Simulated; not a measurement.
The system is TiPd2.

```
CELL_PARAMETERS angstrom
-1.63740 1.63740 4.38823
1.63740 -1.63740 4.38823
1.63740 1.63740 -4.38823
ATOMIC_POSITIONS crystal
Pd 0.34314 0.34314 0.00000
Pd 0.65687 0.65687 0.00000
Ti 0.00000 0.00000 0.00000
```

The cell comes from a database or a generator and needn't be the stable form of this composition.

Base run:

```yaml
Program: an electronic-structure code
Functional: r2SCAN
Potentials_or_basis: all-electron LAPW, scalar-relativistic
Cutoff: 247 eV
Density_cutoff: 989 eV
Basis_error_allowed: 0.002 eV/atom
k_mesh: 11 × 11 × 11
Occupations: fermi-dirac, width 0.05 eV
Spin: no spin polarisation
```

Its results: pressure -4.9 GPa; largest force 0.065 eV/Å.

Question: The run is repeated on the same cell with these changes: functional from r2SCAN to LDA. What comes out?

Answer: Pressure -13.2 GPa; largest force 0.146 eV/Å.

Not every run made on this cell is shown here.

Wall times with 3 atoms in the input: LDA band structure, 31 s; r2SCAN band structure, 36 s. They ran on 2 threads of Intel Xeon Platinum 8488C (Sapphire Rapids). The times give a sense of scale, and aren't a controlled comparison. The hosts were shared, and the program was a development build.
